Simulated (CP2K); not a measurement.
The system is CdF2.

```
CELL_PARAMETERS angstrom
3.80989 0.00000 0.00000
1.90495 3.29946 0.00000
1.90495 1.09982 3.11076
ATOMIC_POSITIONS crystal
Cd 0.00000 0.00000 0.00000
F 0.75000 0.75000 0.75000
F 0.25000 0.25000 0.25000
```

```yaml
Program: CP2K 2026.2
Task: relaxation of cell and atoms
Functional: RPBE
Potentials_or_basis: POTENTIAL_UZH Cd GTH-PBE-q12, F GTH-PBE-q7; TZVP-MOLOPT-PBE-GTH basis
Density_cutoff: 14966 eV
k_mesh: 7 × 7 × 7
Occupations: fermi-dirac, width 0.05 eV
Spin: no spin polarisation
```

At the start: pressure 10.7 GPa; volume 13.03 Å³/atom.

Problem. How do energy, volume and symmetry change on relaxing?

Solution. Over 6 steps the energy falls by 42.3 meV/atom and the volume is 14.47 Å³/atom (+11.0 %); space group R-3m (No. 166, to 0.05 Å).

The path:
| step | energy change (eV) | largest force (eV/Å) | volume (Å³) |
| --- | --- | --- | --- |
| 1 | 0.0000 | 0.0000 | 39.10 |
| 2 | -0.0176 | 0.0038 | 39.38 |
| 3 | -0.1244 | 0.0165 | 42.70 |
| 4 | -0.1269 | 0.0272 | 43.28 |
| 5 | -0.1269 | 0.0586 | 43.40 |
| 6 | -0.1269 | 0.0586 | 43.40 |

Final structure:
```
Cd F
1.0
     3.91533    0.00000    0.00000
     1.90484    3.42121    0.00000
     1.90484    1.09970    3.23990
Cd F
1 2
Direct
  0.00000 0.00000 0.00000
  0.75000 0.75000 0.75000
  0.25000 0.25000 0.25000
```

Caveat: the potentials were made for another functional, which shifts forces and pressure; the basis of atomic orbitals isn't converged, which shifts pressures, moduli and gaps; the run breaks the cell's symmetry a little.

Run time: the RPBE cell relaxation behind this (3 atoms in its input) took 3.7 min (wall time) on one thread of Arm Neoverse V2. Command: `OMP_NUM_THREADS=1 cp2k.psmp -i cdf2_vcrelax.inp -o cdf2_vcrelax.out`. The host was shared with other jobs, which can slow a run.
